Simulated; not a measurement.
## BN with an N vacancy, one structure, two calculations

Cell: a supercell of BN (space group P6_3/mmc) built from a COD entry, with the ions relaxed around the defect (PBE).

```cif
data_B18N17
_symmetry_space_group_name_H-M 'P-6m2'
_symmetry_Int_Tables_number 187
_cell_length_a 7.4947
_cell_length_b 7.4947
_cell_length_c 6.6357
_cell_angle_alpha 90.000
_cell_angle_beta 90.000
_cell_angle_gamma 120.000
loop_
_atom_site_label
_atom_site_type_symbol
_atom_site_symmetry_multiplicity
_atom_site_Wyckoff_symbol
_atom_site_fract_x
_atom_site_fract_y
_atom_site_fract_z
B1 B 1 a 0.0000 0.0000 0.0000
B2 B 6 l 0.9996 0.3332 0.0000
B6 B 1 c 0.3333 0.6667 0.0000
B8 B 1 e 0.6667 0.3333 0.0000
B10 B 3 k 0.1091 0.8909 0.5000
B12 B 3 k 0.1124 0.5562 0.5000
B14 B 3 k 0.4454 0.2227 0.5000
N19 N 6 m 0.9997 0.3291 0.5000
N23 N 1 d 0.3333 0.6667 0.5000
N25 N 1 f 0.6667 0.3333 0.5000
N27 N 3 j 0.1110 0.8890 0.0000
N29 N 3 j 0.1111 0.5555 0.0000
N31 N 3 j 0.4445 0.2222 0.0000
```

One atom of each set is listed.

First run. Computed with an electronic-structure code: DFT, PBE, plane waves and PAW, scalar-relativistic, 420 eV cutoff, Γ-centred 3×3×3 k-points, Fermi–Dirac smearing 0.01 eV, cell charge +3.

```csv
site,V_zz (10²¹ V/m²),η
B1,2.85,0.00
B2,2.92,0.02
B6,2.92,0.00
B8,2.93,0.00
B10,-2.72,0.70
B12,2.77,0.17
B14,2.99,0.12
N19,-1.55,0.16
N23,0.87,0.00
N25,0.71,0.00
N27,2.64,0.00
N29,2.55,0.00
N31,2.20,0.01
```

Second run. The same atoms and settings, except that the functional is r2SCAN and the cutoff is 500 eV.

Q: Given the first result, estimate the second.

A: 

| site | V_zz | η | change of V_zz |
| --- | --- | --- | --- |
| B1 | 2.94 | 0.00 | +0.09 |
| B2 | 3.01 | 0.02 | +0.09 |
| B6 | 3.01 | 0.00 | +0.09 |
| B8 | 3.02 | 0.00 | +0.09 |
| B10 | -2.81 | 0.71 | -0.09 |
| B12 | 2.87 | 0.17 | +0.10 |
| B14 | 3.08 | 0.12 | +0.09 |
| N19 | -1.64 | 0.10 | -0.09 |
| N23 | 0.82 | 0.00 | -0.05 |
| N25 | 0.68 | 0.00 | -0.03 |
| N27 | 2.75 | 0.01 | +0.11 |
| N29 | 2.66 | 0.00 | +0.11 |
| N31 | 2.29 | 0.01 | +0.09 |

The largest change of V_zz is on N29, from 2.55 to 2.66. In per cent, |V_zz| changes by +3 to +4 on B, +4 on N (all sites that start above 2).

The run isn't spin-polarised, and a state with spin may lie lower. The defect repeats with the cell of 35 atoms, so it feels its images: sites between two images don't show the values beside a lone defect, and zeros or small values of η there can come from the images' arrangement. B and N carry a gradient in the pure host already, so the values there aren't the defect's effect alone. The relaxation keeps the symmetry of the vacancy's site, so distortions that break it, Jahn–Teller ones too, aren't explored. A uniform background compensates the cell's charge. The defect cell has no gap above 0.1 eV on its mesh, so the values can hang on the smearing and the k-mesh.
For the first run: The cell keeps the host's lattice, where the PBE pressure is 7 GPa (in a charged cell this depends on the convention for the mean potential).

Time and hardware: of two timed runs behind this (inputs of 35 atoms), the shorter took 25 s of wall time and the longer 31 s, on one thread of AMD EPYC 9B45 (Zen 5). Launch command: `dft run input.yaml --threads 1 --pin off --max-ram 3072MiB --backend cpu --events-out ev --progress --plain --runs-dir out`. The machines were shared, so the times are rough. The program was a development build.
